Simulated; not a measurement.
SiO2:

```
Si O
1.0
     5.06052    0.00000    0.00000
    -2.53026    4.38254    0.00000
     0.00000    0.00000    5.54135
Si O
3 6
Direct
  0.50000 0.00000 0.00000
  0.50000 0.50000 0.66667
  0.00000 0.50000 0.33333
  0.20861 0.79139 0.16667
  0.20861 0.41721 0.50000
  0.41721 0.20861 0.83333
  0.79139 0.20861 0.16667
  0.79139 0.58279 0.50000
  0.58279 0.79139 0.83333
```

The cell comes from a database or a generator and needn't be the stable form of this composition.

* Program: an electronic-structure code
* Task: relaxation of cell and atoms
* Functional: PBE
* Dispersion: D4
* Potentials or basis: built-in PAW
* Cutoff: 420 eV (not typed: the program's choice for these potentials)
* k mesh: 6 × 6 × 5
* Occupations: fermi-dirac, width 0.05 eV
* Spin: no spin polarisation

At the start: volume 13.66 Å³/atom.

**Question.** Where does the relaxation end?

**Answer.** It ends after 8 steps and the volume is 13.92 Å³/atom (+2.0 %); space group P6_422 (No. 181, to 0.05 Å).

The path:
| step | energy change (eV) | largest force (eV/Å) | volume (Å³) |
| --- | --- | --- | --- |
| 1 | 0.0000 | 0.2520 | 122.90 |
| 2 | -0.0191 | 0.1692 | 124.07 |
| 3 | -0.0252 | 0.0593 | 125.48 |
| 4 | -0.0276 | 0.0021 | 125.18 |
| 5 | -0.0277 | 0.0024 | 125.16 |
| 6 | -0.0363 | 0.0024 | 125.16 |
| 7 | -0.0359 | 0.0001 | 125.29 |
| 8 | -0.0365 | 0.0001 | 125.29 |

Final structure:
```yaml
crystal:
  lattice:
    - [5.09169, 0.00000, 0.00000]
    - [-2.54585, 4.40954, 0.00000]
    - [0.00000, 0.00000, 5.58057]
  atoms:
    - { symbol: Si, position: [0.50000, 0.00000, 0.00000] }
    - { symbol: Si, position: [0.50000, 0.50000, 0.66667] }
    - { symbol: Si, position: [0.00000, 0.50000, 0.33333] }
    - { symbol: O, position: [0.20745, 0.79255, 0.16667] }
    - { symbol: O, position: [0.20745, 0.41489, 0.50000] }
    - { symbol: O, position: [0.41489, 0.20745, 0.83333] }
    - { symbol: O, position: [0.79255, 0.20745, 0.16667] }
    - { symbol: O, position: [0.79255, 0.58511, 0.50000] }
    - { symbol: O, position: [0.58511, 0.79255, 0.83333] }
```

Caveat: the plane-wave basis is chosen anew once the cell has moved, so the energies of steps on either side of that aren't comparable; the pressure holds a Pulay correction of +0.6 GPa for the finite cutoff.

Cost: the PBE+D4 cell relaxation behind this (9 atoms in its input) took 19 s of wall time on 4 threads of Arm Neoverse V1, with a peak memory of 0.44 GiB. The command was `dft run input.yaml --threads 4 --pin off --max-ram 11264MiB --backend cpu --events-out ev --progress --plain --runs-dir out`. The host was shared, so the time is rough. The program was a development build.
